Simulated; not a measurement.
A series in volume scale on PbSe

All results are calculated. Free energy against uniform scaling of the volume at fixed shape and fractions; periodic cell, basis, potentials, k mesh and filling as listed.

The cell before it is scaled or strained (space group Cmcm, No. 63):
```
PbSe
1.0
      2.1549    -6.1339     0.0000
      2.1549     6.1339     0.0000
      0.0000     0.0000     4.4505
Pb Se
2 2
Direct
  0.63176 0.36824 0.75000
  0.36824 0.63176 0.25000
  0.86129 0.13871 0.75000
  0.13871 0.86129 0.25000
```

Settings of every row: functional PBEsol; dispersion none; potentials PAW; wave cutoff 470 eV; density cutoff 1880 eV; k mesh 6x6x4; k shift 0x0x0; occupations fixed; smearing width 0 eV; spin none; SCF threshold exponent -10.

Limits: no spin-orbit coupling, which can matter with elements this heavy; the cell comes from a prototype or a list of computed structures and needn't be the stable phase.

| row | volume scale | V (Å³/atom) | energy above lowest point (meV/atom) |
| --- | --- | --- | --- |
| 1 | 0.88 | 25.884 | 40 |
| 2 | 0.92 | 27.06 | 9.8 |
| 3 | 0.96 | 28.237 | 0 |
| 4 | 1 | 29.413 | 6.4 |
| 5 | 1.04 | 30.59 | ? |
| 6 | 1.08 | 31.766 | 55.1 |
| 7 | 1.12 | 32.943 | 92.8 |

Question: what energy above lowest point should row 5 give?

Worked fit of energy above lowest point. Take u = (V_r/V)^(2/3) − 1 with V_r = 28.825 Å³ an atom, which is twice the finite (Eulerian) strain; such expansions in the strain, on which the Birch-Murnaghan equation of state is built, carry the rest volume and the bulk modulus. The shown rows have u = 0.07438, 0.04302, 0.01383, -0.01337, -0.06272, -0.08518. Least squares give energy above lowest point = 1.39 − 239.3 × u + 10005 × u² + 2555 × u³ meV/atom; a parabola predicts inner rows, each left out in turn, worse (root mean square 0.39 against 0.048 meV/atom). All shown rows lie on it to the printed digit. Its lowest point lies at u = 0.0119, or V = 28.32 Å³ an atom, and the curvature there gives the bulk modulus at fixed shape and fractions, B = (4/9)(1 + u)² E″(u)/V = 52 GPa. Letting shape and atoms relax would as a rule lower it, by much in layered, chain or molecular crystals. The withheld row has u = -0.03885, so the fit gives 1.39 − 239.3 × (-0.03885) + 10005 × (-0.03885)² + 2555 × (-0.03885)³ = 25.6 meV/atom.

The calculation gave 25.6 meV/atom. The fit meets it to the printed digit.

Cost: 7 timed runs behind this (inputs of 4 atoms) needed 6.2 to 7.4 s of wall time each (median 7 s), on one thread of Arm Neoverse V2. The hosts were shared, so the times are rough. The program was a development build.
